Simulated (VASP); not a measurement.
# AlAs: vacuum levels of a slab or layer

AlAs, slab, 4 atoms in the cell. RPBE; PAW potentials As, Al (PBE set).

Crystal: AlAs, F-43m; Vacuum (Å): 25; k-point spacing in the plane (1/Å): 0.12; Face: (1 1 1); Atomic planes: 4; Dipole correction: yes; Starting cell: bulk cell relaxed first with the same functional.

## Input

INCAR:
```
SYSTEM = AlAs
PREC     = Accurate       ! precision mode
ENCUT    = 430            ! plane-wave cutoff, eV
EDIFF    = 1E-8           ! SCF threshold, eV
ISMEAR   = 0              ! smearing method
SIGMA    = 0.1            ! smearing width, eV
LREAL    = .FALSE.        ! projectors in reciprocal space
LASPH    = .TRUE.         ! aspherical terms in the spheres
ALGO     = Normal         ! electronic algorithm
NELM     = 150            ! most SCF steps
LWAVE    = .FALSE.        ! write WAVECAR
LCHARG   = .FALSE.        ! write CHGCAR
GGA      = RP             ! functional
KPAR     = 4            
LVHAR    = .TRUE.       
LVACPOTAV= .TRUE.       
LDIPOL   = .TRUE.       
IDIPOL   = 3            
DIPOL    = 0.5 0.5 0.5  
AMIN     = 0.01          
```

KPOINTS:
```
Automatic mesh
0
Gamma
  15 15 1
  0 0 0
```

POSCAR:
```
AlAs
1.0
    4.0818630888      0.0000000000      0.0000000000
   -2.0409315445      3.5349971297      0.0000000000
    0.0000000000      0.0000000000     29.1660340705
As Al
2 2
Direct
    0.7500000000      0.8750000000      0.4285807241
    0.4166666667      0.2083333333      0.5428515655
    0.4166666667      0.2083333333      0.4571484344
    0.0833333334      0.5416666667      0.5714192759
```

Commands:
```
cat potpaw_PBE.64/As/POTCAR potpaw_PBE.64/Al/POTCAR > POTCAR
mpirun -np 4 vasp_std > vasp.out
```

## Result

- Ionisation potential, upper and lower face (eV): 3.22, 5.52
- Electron affinity, upper and lower face (eV): 3.06, 5.36
- Gap on the mesh (eV): 0.16

Ionisation potential: 3.22 eV on the upper face and 5.52 eV on the lower.

Electron affinity: 3.06 eV on the upper face and 5.36 eV on the lower.

Limits: The face is cut as in the bulk; no reconstruction is tried; this is an ideal polar cut with unlike, charged faces; real surfaces reconstruct or end otherwise, and the potential drops across the slab, so its band edges belong to unlike faces; band edges are those on the mesh, and even and odd meshes hold different points.

VASP 6.6.1 took 59 s on 4 cores (Intel Xeon 6975P-C (Granite Rapids)), a shared host.
